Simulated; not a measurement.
## Two states of TiCdO₃

```xyz
10
Lattice="7.5930 0.0000 0.0000 0.0000 3.7965 0.0000 0.0000 0.0000 3.7965" Properties=species:S:1:pos:R:3 pbc="T T T"
Cd    0.0000    0.0000    0.0000
Cd    3.7965    0.0000    0.0000
Ti    1.8983    1.8983    1.8983
Ti    5.6948    1.8983    1.8983
O     0.0000    0.0000    1.8983
O     3.7965    0.0000    1.8983
O     1.8983    0.0000    0.0000
O     5.6948    0.0000    0.0000
O     0.0000    1.8983    0.0000
O     3.7965    1.8983    0.0000
```

Level: r2SCAN; 500 eV; 3×5×5 (shifted by 0.5, 0.5, 0.5 steps) mesh; fermi-dirac occupations (width 0.0396 eV); the program, fixed geometry.

State A: Ti3 up, Ti4 down (collinear spin). State B: Ti3 up, Ti4 up (collinear spin).

Q: Which state is lower, and how do they differ?

A: State B is lower by 5.6 meV an atom at zero smearing; in free energy at this smearing B lies -5.0 meV an atom from A. So small a gap isn't resolved on this mesh where a state is a metal.

```json
{"state": "A", "free energy (meV/atom)": "5.0", "largest moment in a small sphere (μB)": "1.35", "net moment (μB/cell)": "0.00", "gap on mesh (eV)": "metal", "pressure (GPa)": "35.8", "largest force (eV/Å)": "0.00"}
{"state": "B", "free energy (meV/atom)": "0.0", "largest moment in a small sphere (μB)": "1.39", "net moment (μB/cell)": "2.88", "gap on mesh (eV)": "metal", "pressure (GPa)": "35.8", "largest force (eV/Å)": "0.00"}
```

Origin: a database entry at a rescaled volume. Caveats: the k mesh is coarse if the cell is a metal; atoms or cell far from equilibrium.

Timing: of two timed runs behind this (inputs of 10 atoms), the shorter took 84 s of wall time and the longer 4.9 min, on 2 threads (processor not recorded). The program was a development build.
